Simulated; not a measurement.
Method: DFT PBE, scalar-relativistic, plane waves, PAW. Settings: cutoff 420 eV, Γ-centred meshes spaced at most about 0.3 Å⁻¹ (2π included), Gaussian smearing. No spin polarisation.

Each guess is relaxed in cell and atoms at zero pressure, on a coarse mesh first where it starts far from rest and then on a converged one. The steps can't lower the symmetry of the start, but it can rise. Energies are static (0 K, no zero-point motion).

Two unrelaxed guesses for MgO:

A.

Space group P4/mmm (No. 123). a = 2.770 Å, b = 2.770 Å, c = 3.148 Å, α = 90.00°, β = 90.00°, γ = 90.00°
```
atom  site  symmetry       x       y       z
  Mg    1a     4/mmm  0.0000  0.0000  0.0000
   O    1d     4/mmm  0.5000  0.5000  0.5000
```

B.

Space group F-43m (No. 216). a = 5.180 Å, b = 5.180 Å, c = 5.180 Å, α = 90.00°, β = 90.00°, γ = 90.00°
| atom | site | symmetry | x | y | z |
| --- | --- | --- | --- | --- | --- |
| Mg | 4a | -43m | 0.0000 | 0.0000 | 0.0000 |
| O | 4c | -43m | 0.2500 | 0.2500 | 0.2500 |

Problem. Do they relax into the same structure? If not, which is lower?

Solution. No. B ends lower, by 0.65 eV/atom. A: P4/mmm at 12.1 Å³/atom → Pm-3m (caesium chloride type) at 9.4 Å³/atom; B: F-43m at 17.4 Å³/atom → F-43m (zinc blende type) at 12.3 Å³/atom. Counting O atoms around Mg (those within 1.25 times the shortest such distance or 1.15 times the sum of covalent radii), the end of A has Mg 8 and the end of B has Mg 4. End of A. Conventional cell: a = 2.660 Å. Mg is surrounded by 8 O at 2.30 Å and 6 Mg at 2.66 Å; O has 8 Mg at 2.30 Å and 6 O at 2.66 Å. End of B. Conventional cell: a = 4.612 Å. Mg has 4 O at 2.00 Å; O is surrounded by 4 Mg at 2.00 Å.

Shaken at random and relaxed again, the end of A falls into a cell with the nickel arsenide type, space group P6_3/mmc (No. 194), 0.60 eV/atom lower, so it is a saddle point or a shallow minimum. Shaken at random and relaxed again, the end of B came back. Neither end is the lowest form computed: that has the rock salt type, space group Fm-3m (No. 225), is reached from a Materials Project cell and lies 101 meV/atom below the better end. Some candidate types were left out of the draw beforehand, so a known form may be missing.
